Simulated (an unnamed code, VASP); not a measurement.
# MgZnO2 in VASP and in the unnamed code

Contents of INCAR:

```
SYSTEM = MgZnO2
ALGO = Fast
EDIFF = 1E-6
ENCUT = 520
GGA = PS
ISIF = 2
ISMEAR = 0
LASPH = .True.
LCHARG = .False.
LREAL = .False.
LWAVE = .False.
NBANDS = 21
NELM = 100
PREC = Accurate
SIGMA = 0.02
```

KPOINTS

```
k-points
0
Gamma
  12 12 12
  0 0 0
```

The input POSCAR:

```
MgZnO2
1.0
    1.5421454278      0.8903580778      5.4577372316
   -1.5421454278      0.8903580778      5.4577372316
    0.0000000000     -1.7807161558      5.4577372316
Mg Zn O
1 1 2
Direct
    0.0000000000      0.0000000000      0.0000000000
    0.5000000000      0.5000000000      0.5000000000
    0.2500539641      0.2500539641      0.2500539641
    0.7499460359      0.7499460359      0.7499460359
```

Input for the unnamed code:

```yaml
crystal:
  lattice:
    - [1.5421454278, 0.8903580778, 5.4577372316]
    - [-1.5421454278, 0.8903580778, 5.4577372316]
    - [0.0, -1.7807161558, 5.4577372316]
  atoms:
    - { symbol: Mg, position: [0.0, 0.0, 0.0] }
    - { symbol: Zn, position: [0.5, 0.5, 0.5] }
    - { symbol: O, position: [0.2500539641, 0.2500539641, 0.2500539641] }
    - { symbol: O, position: [0.7499460359, 0.7499460359, 0.7499460359] }
basis:
  ecutwfc: 420
kpoints:
  mp_grid: { grid: [12, 12, 12] }
hamiltonian:
  xc: pbesol
scf:
  occupations: { method: gaussian, width: 0.02 }
output:
  forces: true
  stress: true
  eigenvalues: true
```

Alike in both runs: task single point; functional PBEsol; k mesh 12 × 12 × 12; occupations gaussian, width 0.02 eV; no spin polarisation.

|  | VASP | unnamed code |
| --- | --- | --- |
| version | VASP 6.6.1 | unnamed code |
| potentials or method | VASP PAW PBE potentials, release 64 (Mg, Zn, O) | scalar-relativistic, plane waves, PAW |
| plane-wave cutoff (eV) | 520 | 420 |
| valence electrons in the cell | 26 | 34 |

VASP gave:

* gap on the k mesh at the Fermi level (eV): 1.31
* least direct gap on the mesh (eV): 1.49
* pressure (GPa): -19.6
* largest component of the traceless stress (GPa): 12.54
* rms of the force components (eV/Å): 0.145

**Question.** Estimate the unnamed code's values.

**Answer.** gap on the k mesh at the Fermi level (eV): 1.33; least direct gap on the mesh (eV): 1.51; pressure (GPa): -19.6; largest component of the traceless stress (GPa): 12.54; rms of the force components (eV/Å): 0.122.

Atom by atom the forces differ by 0.023 eV/Å (rms over components). The two sets of potentials don't hold the same shells in valence.

Caveats: so large a pressure means that the cell lies far from this level's equilibrium, or that cutoff or potentials fall short (VASP); the potentials were made for another functional, which shifts forces and pressure (VASP). A k mesh can miss the band edges.

Cost of the runs:

|  | VASP | unnamed code |
| --- | --- | --- |
| wall time | not given | 26 s |
| run on | 1 core | 1 thread |
| processor | Intel Xeon Platinum 8488C (Sapphire Rapids) | not recorded |
| launch command | `mpirun -np 1 vasp_std > vasp.out` | `dft run input.yaml --threads 1 --pin off --max-ram 1331MiB --backend cpu --events-out ev --progress --plain --runs-dir out` |

Each time is that of a single run on a host shared with other jobs, which can slow it. A time includes anything else that the run computed. The unnamed code was a development build. These times show the scale of the cost.
